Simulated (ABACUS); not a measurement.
Write an ASE script for ABACUS 3.10.1 that does the following.

```
Task                                          : single point
Functional                                    : PBE
Potentials or basis                           : PseudoDojo NC SR 0.4.1 PBE standard
Cutoff                                        : 1143 eV
Density cutoff                                : 4572 eV
Basis                                         : plane waves
k mesh                                        : 5 × 7 × 7
Occupations                                   : fermi-dirac, width 0.05 eV
Spin                                          : no spin polarisation
Radial cutoff of the potentials (pseudo_rcut) : 7 bohr
SCF threshold on the density                  : 1e-08
Max SCF steps                                 : 100
Eigensolver                                   : dav
Mixing                                        : broyden
Mixing share                                  : 0.7
Symmetry key                                  : 1
```

The structure of TiSi lies in TiSi.cif:

```cif
data_TiSi
_cell_length_a 3.79894900
_cell_length_b 3.61339400
_cell_length_c 4.27896200
_cell_angle_alpha 90.00000000
_cell_angle_beta 90.00000000
_cell_angle_gamma 90.00000000
_space_group_name_H-M_alt 'Amm2'
_space_group_name_Hall 'A 2 -2'
_space_group_IT_number 38
loop_
_space_group_symop_operation_xyz
'x,y,z'
'-x,-y,z'
'-x,y,z'
'x,-y,z'
'x,y+1/2,z+1/2'
'-x,-y+1/2,z+1/2'
'-x,y+1/2,z+1/2'
'x,-y+1/2,z+1/2'
loop_
_atom_site_label
_atom_site_type_symbol
_atom_site_symmetry_multiplicity
_atom_site_Wyckoff_symbol
_atom_site_fract_x
_atom_site_fract_y
_atom_site_fract_z
_atom_site_occupancy
Ti1 Ti 2 a 0.0000000000 0.5000000000 0.5448360000 1
Si1 Si 2 b 0.5000000000 0.5000000000 0.0566640000 1
```

The cell comes from a database or a generator and needn't be the stable form of this composition.

These files were run (other wordings do the same):

run_abacus.py

```python
"""ABACUS run from a structure file: ASE reads it, the script writes STRU, KPT and INPUT."""
import re
import subprocess
import spglib
from ase import Atoms
from ase.io import read
from ase.units import Bohr

atoms = read("TiSi.cif")
cell, frac, numbers = spglib.standardize_cell((atoms.cell[:], atoms.get_scaled_positions(), atoms.numbers), to_primitive=True, symprec=1e-4)
atoms = Atoms(numbers=numbers, cell=cell, scaled_positions=frac, pbc=True)  # the primitive cell
atoms = atoms[(-atoms.numbers).argsort(kind="stable")]  # ABACUS lists atoms element by element
pseudo = {'Ti': 'Ti.upf', 'Si': 'Si.upf'}
orbital = {}
magmoms = None
kmesh = [5, 7, 7]
params = {
    'suffix': 'TiSi',
    'calculation': 'scf',
    'basis_type': 'pw',
    'pseudo_dir': './',
    'symmetry': 1,
    'dft_functional': 'pbe',
    'ecutwfc': 84,
    'pseudo_rcut': 7,
    'nspin': 1,
    'nbands': 12,
    'ks_solver': 'dav',
    'smearing_method': 'fd',
    'smearing_sigma': 0.00367493,
    'scf_thr': 1e-08,
    'scf_nmax': 100,
    'mixing_type': 'broyden',
    'mixing_beta': 0.7,
    'cal_force': 1,
    'cal_stress': 1,
    'kpar': 4,
}

symbols = atoms.get_chemical_symbols()
elements = list(dict.fromkeys(symbols))
lines = ["ATOMIC_SPECIES"] + [f"{e} {atoms.get_masses()[symbols.index(e)]:.4f} {pseudo[e]}" for e in elements]
if orbital:
    lines += ["", "NUMERICAL_ORBITAL"] + [orbital[e] for e in elements]
lines += ["", "LATTICE_CONSTANT", f"{1 / Bohr:.10f}", "", "LATTICE_VECTORS"]
lines += [" ".join(f"{x:.10f}" for x in v) for v in atoms.cell]
lines += ["", "ATOMIC_POSITIONS", "Direct"]
for e in elements:
    lines += ["", e, "0.0", str(symbols.count(e))]
    for i, p in enumerate(atoms.get_scaled_positions(wrap=False)):
        if symbols[i] == e:
            mag = "" if magmoms is None else " mag " + " ".join(str(x) for x in (magmoms[i] if isinstance(magmoms[i], list) else [magmoms[i]]))
            lines.append(" ".join(f"{x:.10f}" for x in p) + " 1 1 1" + mag)
open("STRU", "w").write("\n".join(lines) + "\n")
open("KPT", "w").write("K_POINTS\n0\nGamma\n%d %d %d 0 0 0\n" % tuple(kmesh))
open("INPUT", "w").write("INPUT_PARAMETERS\n" + "".join(f"{k:<20s}{v}\n" for k, v in params.items()))

done = subprocess.run(['mpirun', '-np', '4', 'abacus'])
if done.returncode:
    raise SystemExit(done.returncode)
log = open("OUT.TiSi/running_scf.log").read()
print("final energy (eV):", re.findall(r"FINAL_ETOT_IS (\S+)", log))
```

Potentials or basis: PseudoDojo NC SR 0.4.1 PBE standard, plane waves.

Launch:

```console
$ OMP_NUM_THREADS=1 python run_abacus.py > log
```

It gave:

```json
{"Pressure": "-0.3 GPa", "Largest force": "0.049 eV/Å", "Band gap on the k mesh": "none (metal or under the smearing width)"}
```

It took 5 s on 4 MPI ranks on Intel(R) Xeon(R) 6975P-C (Granite Rapids) (shared host), peak memory 0.4 GiB a rank.
